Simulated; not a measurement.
# GaAs (P1): convergence with k mesh

Aim: find how far k mesh must go before the results for GaAs settle, at LDA. This setting moves, with any that are tied to it; all else stays.

Program: an electronic-structure code. These are calculated values, not measurements. Logs are shortened: lines on timing, memory, paths and dates and some standing lists are left out, and cuts for length are marked.

## 1. The cell of the first run

The typed cell holds 2 atoms: a = 3.908 Å, b = 3.908 Å, c = 3.908 Å, α = 101.29°, β = 95.33°, γ = 135.34°.

The cell comes from a database or a generator and needn't be the stable form of this composition.

The cell isn't the ideal one: atoms moved at random, drawn with an rms of 0.05 Å.

## 2. With k mesh 3 × 3 × 2

File input.yaml:

```yaml
crystal:
  lattice:
    - [-2.47805, 2.631704, 1.484833]
    - [2.47805, -2.631704, 1.484833]
    - [2.47805, 2.631704, -1.484833]
  atoms:
    - { symbol: As, position: [0.963738, 0.952197, 0.000105] }
    - { symbol: Ga, position: [0.601081, 0.098865, 0.494457] }
hamiltonian:
  xc: lda
  pseudopotentials: { kind: paw }
kpoints:
  mp_grid: { grid: [3, 3, 2] }
scf:
  occupations: { method: gaussian, width: 0.1 }
output:
  forces: true
  stress: true
  eigenvalues: true
```

Potentials or basis: built-in PAW.

Started as:

```console
$ dft run input.yaml --threads 2 --pin off --max-ram 5632MiB --backend cpu --events-out ev --progress --plain --runs-dir out
```

Output:

```text
Warning: RAYON_NUM_THREADS=2 ignored (pool sized by the plan → 2); use --threads N
Engine: dft, aarch64-unknown-linux-gnu
Pseudopotentials: kind: paw
Pseudopotential: As, paw, valence charge 15, recommended cutoff 420 eV (normal), As.paw
Pseudopotential: Ga, paw, valence charge 13, recommended cutoff 420 eV (normal), Ga.paw
Functional definition: SPW92
  exchange = slater_x
  correlation = pw_c
Crystal: 2 atoms, lattice volume = 38.733 Å³
Basis set: ecut = 420 eV, 777 PW (Γ)
Bands: 18, of which v1, the nominal top of the filled ones, is band 14 counted from 1 (13 counted from 0)
Symmetry: 1 space group operations
Space group: P1 (ITA 1), of the structure as read, at distance tolerance 3.4e-5 Å
k-points: 10 of 18 (time reversal used)
Non-local potential: As, projectors of the file, l = 0: 2, l = 1: 2, l = 2: 3, l = 3: 1
Non-local potential: Ga, projectors of the file, l = 0: 2, l = 1: 2, l = 2: 3, l = 3: 1
PAW form: soft (Blöchl's): semilocal exchange-correlation on the pseudo side does not see the compensation charge
PAW frozen core: As, regenerated for the run's functional, and the local potential with it (the file was generated under x = pbe(κ = 0.804, μ = 0.2195149727645171), c = pbe(β = 0.06672455060314922))
PAW frozen core: Ga, regenerated for the run's functional, and the local potential with it (the file was generated under x = pbe(κ = 0.804, μ = 0.2195149727645171), c = pbe(β = 0.06672455060314922))
PAW one-centre angular grid: As, 590 points (default); XC on 64 Gauss nodes
PAW one-centre angular grid: Ga, 590 points (default); XC on 64 Gauss nodes
Initial density: superposition of atomic densities (neutral atoms: chi_scale 0, normalization atom), corrected by the library's trained network
Initial wavefunctions: pseudopotential atomic-orbital guess
Functional: x = slater, c = lda
SCF iter   1: F=—  HF=-8480.774890 eV  |F-HF|=—  |Δ(HF+E_count)|=         —  Δρ=9.47e-3  dr2=6.56e-2  ethr=1.77e-3  ⟨swp⟩=5.2  Hψ=788  notcnv=0
preconditioner: auto → none  [insulator: Δε(μ)=0.476 eV  Ē_g=15.191 eV  σ=0.100 eV  W_gap=0.50  n_scr=16 (ndim 8)  ℏωp=25.3 eV  f_vac=0.000  D(μ)=1.26/eV (n_scr^D=6)  ε∞_Penn≈3.8]
SCF iter   2: F=—  HF=-8480.753214 eV  |F-HF|=—  |Δ(HF+E_count)|=   2.17e-2  Δρ=3.06e-3  dr2=5.10e-3  ethr=2.34e-4  ⟨swp⟩=2.0  Hψ=309  notcnv=0  defer=2
SCF iter   3: F=—  HF=-8480.751160 eV  |F-HF|=—  |Δ(HF+E_count)|=   2.05e-3  Δρ=1.62e-3  dr2=7.38e-4  ethr=1.82e-5  ⟨swp⟩=2.0  Hψ=302  notcnv=0  defer=2
SCF iter   4: F=—  HF=-8480.750984 eV  |F-HF|=—  |Δ(HF+E_count)|=   1.76e-4  Δρ=4.85e-4  dr2=8.10e-5  ethr=2.64e-6  ⟨swp⟩=2.0  Hψ=238  notcnv=0  defer=2
SCF iter   5: F=—  HF=-8480.750960 eV  |F-HF|=—  |Δ(HF+E_count)|=   2.37e-5  Δρ=1.26e-4  dr2=3.14e-6  ethr=2.89e-7  ⟨swp⟩=2.0  Hψ=267  notcnv=0  defer=2
SCF iter   6: F=—  HF=-8480.750960 eV  |F-HF|=—  |Δ(HF+E_count)|=   1.83e-7  Δρ=2.43e-5  dr2=1.23e-7  ethr=1.12e-8  ⟨swp⟩=2.1  Hψ=274  notcnv=0  defer=2
SCF iter   7: F=-8480.750960 eV  HF=-8480.750960 eV  |F-HF|=2.13e-10  |Δ(HF+E_count)|=   1.94e-8  Δρ=2.73e-6  dr2=1.44e-9  ethr=3.57e-10  ⟨swp⟩=4.9  Hψ=701  notcnv=0
SCF 1 converged in 7 iterations: F = -8480.750960 eV  dr2 = 1.44e-9
SCF converged after 7 iterations
Free energy (F): -8480.750960 eV
Harris-Foulkes:  -8480.750960 eV  (|F-HF|=2.13e-10)
Internal energy: -8480.744682 eV  (E = F + TS)
E sigma→0 (E₀):  -8480.747821 eV
Entropy (-TS):   -0.006278 eV (-3.139 meV/atom)
Fermi energy:    10.362925 eV
--- Per-component energies (eV) ---
  E_band       = -263.745108
  E_kinetic    = 218.164816
  E_local      = -3358.310461  (includes V_loc(G=0)·N_el)
  E_nonlocal   = -239.828704
  E_hartree    = 1719.373865
  E_xc         = -147.693278
  E_vxc        = -137.958515  (∫ρ·V_xc dr)
  E_paw        = -3664.982805  (= ΣΔE_a)
  E_vpaw       = -184.560555  (= ΣTr[D̂ρ^β])
  E_aug_tail   = -0.000111  (compensation charges beyond the density's cutoff)
  E_ewald      = -3011.271713
  E_core_change = 3.803710  (= ΣΔE_core)
  E_smearing   = -0.006278  (= −TS)
  E_closure    = 0.000000  (closes the sum)
  Σ components = -8480.750960   (vs F -8480.750960, Δ=0.00e0)
--- Forces (eV/Å), atoms counted from 1 ---
  atom   1  As     0.10176496    -0.18085882    -0.05684028
  atom   2  Ga    -0.10177103     0.18086491     0.05683996
  max |Σ_I F_I| component: 6.09e-6 eV/Å
--- Stress (GPa, compression-positive) ---
       -3.426201       0.433324      -1.001970
        0.433324      -4.182259      -1.501917
       -1.001971      -1.501919     -12.921049
  P = ⅓ Tr σ = -6.8432 GPa (-68.432 kbar)
--- Band table (eV; the first three rows and the last of 10) ---
  k-point 0: bands = ["-25.3652", "-25.3466", "-25.3331", "-25.3085", "-25.3038", "-5.0807", "-4.9120", "-4.8995", "-4.8872", "-4.8721", "-3.0924", "7.0686", "8.0491", "8.3861", "14.3104", "14.6901", "17.8007", "18.7212"]
  k-point 1: bands = ["-25.3652", "-25.3467", "-25.3319", "-25.3088", "-25.3024", "-5.0696", "-4.9294", "-4.8983", "-4.8828", "-4.8611", "-1.5669", "1.5582", "10.0064", "12.2321", "12.9607", "13.1854", "14.4378", "18.2125"]
  k-point 2: bands = ["-25.3549", "-25.3466", "-25.3272", "-25.3090", "-25.3054", "-4.9944", "-4.9491", "-4.9147", "-4.8991", "-4.8712", "-0.8875", "5.6579", "8.0791", "8.1950", "10.3630", "13.9853", "14.7095", "16.0391"]
  k-point 9: bands = ["-25.3651", "-25.3464", "-25.3317", "-25.3091", "-25.3016", "-5.0774", "-5.0261", "-4.8830", "-4.8640", "-4.8562", "-0.7100", "2.8375", "5.6941", "6.8148", "13.3745", "16.7705", "18.8839", "19.9986"]
```

Wall time 0.51 s (2 threads of Arm Neoverse V2, shared host); peak memory 0.28 GiB.

Results:

- Free energy: -8480.7510 eV
- Pressure: -6.8 GPa
- Largest force: 0.215 eV/Å
- Band gap on the k mesh: none (metal or under the smearing width)

## 3. With k mesh 4 × 4 × 3

Changes to input.yaml since step 2:

```diff
@@ -12,3 +12,3 @@
 kpoints:
-  mp_grid: { grid: [3, 3, 2] }
+  mp_grid: { grid: [4, 4, 3] }
 scf:
```

Potentials or basis: built-in PAW.

Started as:

```console
$ dft run input.yaml --threads 2 --pin off --max-ram 5632MiB --backend cpu --events-out ev --progress --plain --runs-dir out
```

Wall time 1 s (2 threads of Arm Neoverse V2, shared host); peak memory 0.3 GiB.

What came out:

- Free energy: -8480.6392 eV
- Pressure: -6.6 GPa
- Largest force: 0.075 eV/Å
- Band gap on the k mesh: none (metal or under the smearing width)

## 4. With k mesh 5 × 5 × 4

Changes to input.yaml since step 3:

```diff
@@ -12,3 +12,3 @@
 kpoints:
-  mp_grid: { grid: [4, 4, 3] }
+  mp_grid: { grid: [5, 5, 4] }
 scf:
```

Started as:

```console
$ dft run input.yaml --threads 2 --pin off --max-ram 5632MiB --backend cpu --events-out ev --progress --plain --runs-dir out
```

Wall time 1.8 s (2 threads of Arm Neoverse V2, shared host); peak memory 0.33 GiB.

What came out:

```yaml
Free_energy: -8480.4985 eV
Pressure: -5.4 GPa
Largest_force: 0.072 eV/Å
Band_gap_on_the_k_mesh: none (metal or under the smearing width)
```

## 5. With k mesh 6 × 6 × 4

Changes to input.yaml since step 4:

```diff
@@ -12,3 +12,3 @@
 kpoints:
-  mp_grid: { grid: [5, 5, 4] }
+  mp_grid: { grid: [6, 6, 4] }
 scf:
```

Started as:

```console
$ dft run input.yaml --threads 2 --pin off --max-ram 5632MiB --backend cpu --events-out ev --progress --plain --runs-dir out
```

It took 2.5 s on 2 threads of Arm Neoverse V2, shared host; peak memory 0.35 GiB.

Results:

```yaml
Free_energy: -8480.5907 eV
Pressure: -5.4 GPa
Largest_force: 0.120 eV/Å
Band_gap_on_the_k_mesh: none (metal or under the smearing width)
```

## 6. With k mesh 7 × 8 × 5

Changes to input.yaml since step 5:

```diff
@@ -12,3 +12,3 @@
 kpoints:
-  mp_grid: { grid: [6, 6, 4] }
+  mp_grid: { grid: [7, 8, 5] }
 scf:
```

Potentials or basis: built-in PAW.

Started as:

```console
$ dft run input.yaml --threads 2 --pin off --max-ram 5632MiB --backend cpu --events-out ev --progress --plain --runs-dir out
```

Run time: 3.9 s. Hardware: 2 threads of Arm Neoverse V2, shared host; peak memory 0.39 GiB.

The run converged. Its results:

```
Free energy            : -8480.6387 eV
Pressure               : -5.8 GPa
Largest force          : 0.088 eV/Å
Band gap on the k mesh : none (metal or under the smearing width)
```

## 7. With k mesh 9 × 9 × 7

Changes to input.yaml since step 6:

```diff
@@ -12,3 +12,3 @@
 kpoints:
-  mp_grid: { grid: [7, 8, 5] }
+  mp_grid: { grid: [9, 9, 7] }
 scf:
```

Started as:

```console
$ dft run input.yaml --threads 2 --pin off --max-ram 5632MiB --backend cpu --events-out ev --progress --plain --runs-dir out
```

Wall time 7.7 s (2 threads of Arm Neoverse V2, shared host); peak memory 0.48 GiB.

The run converged. Its results:

```yaml
Free_energy: -8480.6374 eV
Pressure: -5.7 GPa
Largest_force: 0.113 eV/Å
Band_gap_on_the_k_mesh: none (metal or under the smearing width)
```

## 8. With k mesh 12 × 12 × 8

Changes to input.yaml since step 7:

```diff
@@ -12,3 +12,3 @@
 kpoints:
-  mp_grid: { grid: [9, 9, 7] }
+  mp_grid: { grid: [12, 12, 8] }
 scf:
```

Started as:

```console
$ dft run input.yaml --threads 2 --pin off --max-ram 5632MiB --backend cpu --events-out ev --progress --plain --runs-dir out
```

Run time: 16 s. Hardware: 2 threads of Arm Neoverse V2, shared host; peak memory 0.66 GiB.

It converged, with:

| Quantity | Value |
| --- | --- |
| Free energy | -8480.6282 eV |
| Pressure | -5.6 GPa |
| Largest force | 0.114 eV/Å |
| Band gap on the k mesh | none (metal or under the smearing width) |

## 9. With k mesh 14 × 14 × 10

Changes to input.yaml since step 8:

```diff
@@ -12,3 +12,3 @@
 kpoints:
-  mp_grid: { grid: [12, 12, 8] }
+  mp_grid: { grid: [14, 14, 10] }
 scf:
```

Potentials or basis: built-in PAW.

Started as:

```console
$ dft run input.yaml --threads 2 --pin off --max-ram 5632MiB --backend cpu --events-out ev --progress --plain --runs-dir out
```

Wall time 27 s (2 threads of Arm Neoverse V2, shared host); peak memory 0.92 GiB.

It converged, with:

```
Free energy            : -8480.6283 eV
Pressure               : -5.5 GPa
Largest force          : 0.118 eV/Å
Band gap on the k mesh : none (metal or under the smearing width)
```

## 10. With k mesh 17 × 17 × 12

Changes to input.yaml since step 9:

```diff
@@ -12,3 +12,3 @@
 kpoints:
-  mp_grid: { grid: [14, 14, 10] }
+  mp_grid: { grid: [17, 17, 12] }
 scf:
```

Started as:

```console
$ dft run input.yaml --threads 2 --pin off --max-ram 5632MiB --backend cpu --events-out ev --progress --plain --runs-dir out
```

It took 47 s on 2 threads of Arm Neoverse V2, shared host; peak memory 1.4 GiB.

It converged, with:

```yaml
Free_energy: -8480.6295 eV
Pressure: -5.5 GPa
Largest_force: 0.116 eV/Å
Band_gap_on_the_k_mesh: none (metal or under the smearing width)
```

## 11. Summary

| k mesh | energy less the tightest run, at zero smearing (meV/atom) | pressure (GPa) | largest force (eV/Å) | SCF cycles | CPU time (s) | peak memory (GiB) |
| --- | --- | --- | --- | --- | --- | --- |
| 3 × 3 × 2 | -60.06 | -6.84 | 0.215 | 7 | 0.9 | 0.28 |
| 4 × 4 × 3 | -4.55 | -6.56 | 0.075 | 8 | 1.9 | 0.3 |
| 5 × 5 × 4 | 66.83 | -5.45 | 0.072 | 8 | 3.5 | 0.33 |
| 6 × 6 × 4 | 19.09 | -5.36 | 0.120 | 8 | 4.8 | 0.35 |
| 7 × 8 × 5 | -4.48 | -5.76 | 0.088 | 7 | 7.7 | 0.39 |
| 9 × 9 × 7 | -4.02 | -5.72 | 0.113 | 7 | 15 | 0.48 |
| 12 × 12 × 8 | 0.72 | -5.57 | 0.114 | 7 | 31 | 0.66 |
| 14 × 14 × 10 | 0.74 | -5.50 | 0.118 | 7 | 53 | 0.92 |
| 17 × 17 × 12 | 0.00 | -5.54 | 0.116 | 7 | 94 | 1.4 |

Against the tightest run, the energy stays within 1 meV/atom from 12 × 12 × 8 on; the pressure stays within 0.1 GPa from 12 × 12 × 8 on; the largest force stays within 0.005 eV/Å from 9 × 9 × 7 on. Meshes of other sizes hit other points, so gaps and Fermi surfaces needn't settle smoothly. The tightest run that finished is the yardstick and may itself not be fully converged.

Caveats: the PAW data sets come from PBE, with cores solved anew for the run's functional, which leaves a small shift of forces and pressure.
